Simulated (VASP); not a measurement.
A run of VASP 6.6.1 is set up as follows.

INCAR

```
PREC = Accurate
ENCUT = 520
EDIFF = 1E-6
ISMEAR = 0
SIGMA = 0.1
LREAL = False
LASPH = True
NELM = 100
ALGO = Normal
ISIF = 2
LWAVE = False
LCHARG = True
GGA = PS
LELF = True
LVHAR = True
```

The input KPOINTS:

```
Automatic mesh
0
Gamma
  8 8 4
```

Contents of POSCAR:

```
HfTe2
3.9924
    1.000000038147      0.000000000000      0.000000000000
   -0.500000019086      0.866025436830      0.000000000000
    0.000000000000      0.000000000000      1.761437408576
Hf Te
1 2
Direct
    0.0000000000      0.0000000000      0.0000000000
    0.6666666667      0.3333333333      0.7526993500
    0.3333333333      0.6666666667      0.2473006500
```

Potentials or basis: VASP PAW PBE potentials, release 54 (Hf_pv, Te).

Command:

```console
$ cat potpaw_PBE.54/Hf_pv/POTCAR potpaw_PBE.54/Te/POTCAR > POTCAR
$ mpirun -np 1 vasp_std > vasp.out
```

Q: Estimate the pressure.

A: -2.1 GPa.

Q: Estimate the band gap on the k mesh.

A: None (metal or under the smearing width).

Forces in eV/Å, atoms in the order of the input:
```
Hf   0.000  0.000  0.000
Te   0.000  0.000  0.023
Te   0.000  0.000 -0.023
```

Caveat: the PAW data sets were made with another functional, which shifts forces and pressure a little; this functional lacks dispersion, which binds the layers, so the pressure and a relaxed spacing across them are unreliable. The run has no spin-orbit coupling, so splittings on Hf, Te are missing.

Cost: the PBEsol single point behind this (3 atoms in its input) needed 40 s of wall time on one MPI rank of Intel Xeon 6975P-C (Granite Rapids). The host was shared with other jobs.
